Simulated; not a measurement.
**Si: iterations to self-consistency**

All numbers below come from DFT PBE, scalar-relativistic, plane waves, PAW.

```xyz
8
Lattice="-3.3109 3.3109 3.3109 3.3109 -3.3109 3.3109 3.3109 3.3109 -3.3109" Properties=species:S:1:pos:R:3 pbc="T T T"
Si    0.6820    0.6820    0.6820
Si   -0.6820    2.6289    0.6820
Si    0.6820   -0.6820    2.6289
Si    2.6289    0.6820   -0.6820
Si    2.6289    2.6289    2.6289
Si    0.6820    3.9929   -0.6820
Si   -0.6820    0.6820    3.9929
Si    3.9929   -0.6820    0.6820
```

The plane-wave cutoff is 420 eV. The Γ-centred k-mesh is 8×8×8. The occupation rule is Gaussian smearing, 0.1 eV. The spin treatment is unpolarised.

Each run starts from superposed atomic densities and uses Broyden mixing with its automatic preconditioner, at most 120 iterations and the default threshold on the density residual; only the length of the Broyden history differs.

```tsv
length of the Broyden history	iterations	converged	density residual (eV) at iterations 1, 3, 5
1	9	yes	2.7 0.013 0.00022
2	9	yes	2.7 0.013 0.00012
3	8	yes	2.7 0.013 0.0005
16	7	yes	2.7 0.026 5.2e-06
```

This form isn't the element's structure at ambient conditions.

Cost: 4 runs of about 1.3 core-minutes in all, on AMD EPYC (Zen 3) (shared hosts).